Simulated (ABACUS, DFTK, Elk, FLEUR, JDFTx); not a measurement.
## Equation of state of KBr under PBEsol

It takes space group Fm-3m (No. 225, cubic). The conventional cell has a = 6.600 Å, b = 6.600 Å, c = 6.600 Å, α = 90.00°, β = 90.00°, γ = 90.00°. Around Br (site symmetry m-3m) lie 6 K at 3.30 Å. K (site symmetry m-3m) is surrounded by 6 Br at 3.30 Å.

The cell was scaled at fixed shape and fractions and run with JDFTx, PseudoDojo-SR-PBEsol-0.4.1-standard with smoothed tails, cutoff 1007 eV; PBEsol, k mesh 7 × 7 × 7 on the cell of 2 atoms, fermi-dirac occupations of 0.05 eV, no spin polarisation, no spin-orbit coupling. Energies are those that the program minimises, any entropy of the smearing included.

```csv
V (Å³/atom),energy over the lowest row (meV/atom)
33.7808,2.579
34.4995,0.506
35.2183,0.000
35.9370,?
36.6557,2.999
37.3745,6.202
38.0932,10.365
```

Problem. Fit the third-order Birch-Murnaghan form, give V0, B0 and B′, and predict the energy left open.

Solution. With y = (V0/V)^(2/3), E = E0 + (9 V0 B0/16) [(y - 1)³ B′ + (y - 1)² (6 - 4y)]. Least squares through the rows shown give V0 = 35.1062 Å³/atom, E0 = -0.016 meV, B0 = 15.40 GPa (1 eV/Å³ = 160.218 GPa) and B′ = 4.97, with a largest miss of 0.002 meV. At V = 35.9370 the form with these constants gives 0.886 meV; the run gave 0.886 meV an atom. Other set-ups at this level, from all their volumes (Å³/atom, GPa): ABACUS, PseudoDojo NC SR 0.4.1 PBEsol standard, plane waves: V0 35.105, B0 15.4; DFTK, PseudoDojo SR PBEsol 0.4.1 standard (PBEsol): V0 35.106, B0 15.4; Elk, all-electron APW+lo, large basis: V0 35.127, B0 15.4; FLEUR, all-electron, FLAPW: V0 35.128, B0 15.4.

Wall-clock times with 2 atoms in the input, where recorded: PBEsol equation of state in Elk, 5.8 min on 2 threads of Arm Neoverse V2. Each time covers all that its run computed. The hosts were shared with other jobs.
